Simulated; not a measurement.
The system is BiClO.

```
Bi Cl O
1.0
     3.88551    0.00000    0.00000
     0.00000    3.88551    0.00000
     0.00000    0.00000    7.34890
Bi Cl O
2 2 2
Direct
  0.00000 0.50000 0.67096
  0.50000 0.00000 0.32904
  0.50000 0.00000 0.85280
  0.00000 0.50000 0.14720
  0.50000 0.50000 0.50000
  0.00000 0.00000 0.50000
```

Base run:

| Property | Result |
| --- | --- |
| Program | unnamed code |
| Functional | r2SCAN |
| Potentials or basis | built-in PAW |
| Cutoff | 500 eV |
| Density cutoff | 2000 eV |
| k mesh | 5 × 5 × 3 |
| Occupations | fermi-dirac, width 0.05 eV |
| Spin | spin-orbit coupling, no magnetisation |

Its results: band gap on the k mesh 2.82 eV, indirect (least direct gap 3.28 eV); pressure 1.6 GPa; largest force 0.080 eV/Å.

Problem. The run is repeated on the same cell with these changes: functional from r2SCAN to PBEsol; cutoff from 500 eV to 420 eV; density cutoff from 2000 eV to 1680 eV. What comes out?

Solution. Band gap on the k mesh 2.32 eV, indirect (least direct gap 2.76 eV); pressure 0.2 GPa; largest force 0.219 eV/Å.

r2SCAN gives the wider gap, since meta-GGAs in the generalised Kohn-Sham scheme recover part of the derivative discontinuity.

Caveats: the k mesh misses the band edges, so the gap on the mesh is wider than the one along the path; the PAW data sets come from PBE, with cores solved anew for the run's functional, which leaves a small shift of forces and pressure.

Not every run made on this cell is shown here.

Wall-clock times with 6 atoms in the input: PBEsol band structure with spin-orbit coupling, 2.5 min; r2SCAN band structure with spin-orbit coupling, 4.6 min. They ran on 2 threads of Arm Neoverse V2. Launch command: `dft run input.yaml --threads 2 --pin off --max-ram 5632MiB --backend cpu --events-out ev --progress --plain --runs-dir out`. Each time covers all that its run computed. The hosts were shared, so the times are rough. The program was a development build.
